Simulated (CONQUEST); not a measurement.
**InAs under changes of volume**

One of the cells (28.529 Å³/atom); the others are scaled copies at fixed shape and fractional positions:

```xyz
8
Lattice="4.3114 0.0000 0.0000 0.0000 7.0888 0.0000 0.0000 0.0000 7.4676" Properties=species:S:1:pos:R:3 pbc="T T T"
In    0.0000    0.0042    4.9784
In    2.1557    0.0042    1.2446
In    0.0000    3.5486    2.4892
In    2.1557    3.5486    6.2230
As    0.0000    2.6577    4.9784
As    2.1557    2.6577    1.2446
As    0.0000    6.2021    2.4892
As    2.1557    6.2021    6.2230
```

Measurements of this composition are mostly on another form, of space group No. 216.

| Property | Result |
| --- | --- |
| Program | CONQUEST 1.3 |
| Functional | PBEsol |
| Potentials or basis | PseudoDojo NC PBEsol, DZP, grid of 48 × 72 × 72 points |
| k mesh | 6 × 4 × 4 |
| Occupations | fermi-dirac, width 0.05 eV |
| Spin | no spin polarisation |

```csv
volume (Å³/atom),energy over the lowest point (meV/atom),pressure (GPa),largest force (eV/Å)
26.817,18.72,3.9,0.030
27.387,?,?,?
27.958,1.66,1.0,0.018
28.529,0.00,-0.1,0.013
29.099,2.51,-1.2,0.015
29.670,8.46,-2.2,0.008
30.240,17.57,-2.9,0.005
```

Question: What does the run at 27.387 Å³/atom give?

Answer: Energy over the lowest point 7.68 meV/atom; pressure 2.3 GPa; largest force 0.024 eV/Å.

Worked out: A Birch-Murnaghan fit of order 3 (a polynomial in V^(-2/3)) to the other rows has its minimum at 28.46 Å³/atom with B0 = V·E''(V) = 57 GPa and B' = 4.8 at fixed shape and positions, which overstates the stiffness. It gives 7.67 meV/atom at 27.387 Å³/atom, against the run's 7.68, and -dE/dV = 2.4 GPa, against 2.3.

Energies are extrapolated to zero smearing.

Caveats: the basis of atomic orbitals isn't converged, which shifts pressures, moduli and gaps.

Time and hardware: 7 timed runs behind this (PBEsol equation of state) took 2.7 to 3.1 min of wall time each (median 2.9 min), on one thread of Intel Xeon Platinum 8259CL (Skylake/Cascade Lake). Launch command: `OMP_NUM_THREADS=1 Conquest`. The hosts were shared with other jobs, which can slow a run.
